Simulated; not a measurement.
The system is HfPRu.

```
Hf Ru P
1.0
     6.39821    0.00000    0.00000
    -3.19910    5.54101    0.00000
     0.00000    0.00000    3.76749
Hf Ru P
3 3 3
Direct
  0.58351 0.00000 0.50000
  0.41649 0.41649 0.50000
  0.00000 0.58351 0.50000
  0.00000 0.24640 0.00000
  0.75360 0.75360 0.00000
  0.24640 0.00000 0.00000
  0.00000 0.00000 0.50000
  0.33333 0.66667 0.00000
  0.66667 0.33333 0.00000
```

The cell comes from a database or a generator and needn't be the stable form of this composition.

Base run:

```yaml
Program: an electronic-structure code
Functional: PBEsol
Potentials_or_basis: built-in PAW
Cutoff: "420 eV (not typed: the program's choice for these potentials)"
k_mesh: 5 × 5 × 7
Occupations: fermi-dirac, width 0.05 eV
Spin: no spin polarisation
Hubbard_terms: Hf d U = 6 eV, Ru d U = 6 eV
```

Its results: band gap on the k mesh none (metal or under the smearing width); pressure 4.3 GPa; largest force 0.709 eV/Å.

Problem. The run is repeated on the same cell with these changes: hubbard terms from Hf d U = 6 eV, Ru d U = 6 eV to Hf d U = 1 eV, Ru d U = 1 eV. What comes out?

Solution. Band gap on the k mesh none (metal or under the smearing width); pressure -2.2 GPa; largest force 0.030 eV/Å.

Caveats: U without spin polarisation on a metal has little footing; the PAW data sets come from PBE, with cores solved anew for the run's functional, which leaves a small shift of forces and pressure; the U is typed as a test and isn't derived for this compound; the density of states is complete only up to the lowest level of the last band computed.

Cost: of two timed runs behind this (inputs of 9 atoms), the shorter needed 36 s of wall time and the longer 37 s, on 4 threads of Arm Neoverse V2. Launch command: `dft run input.yaml --threads 4 --pin off --max-ram 11264MiB --backend cpu --events-out ev --progress --plain --runs-dir out`. The hosts were shared, and the program was a development build.
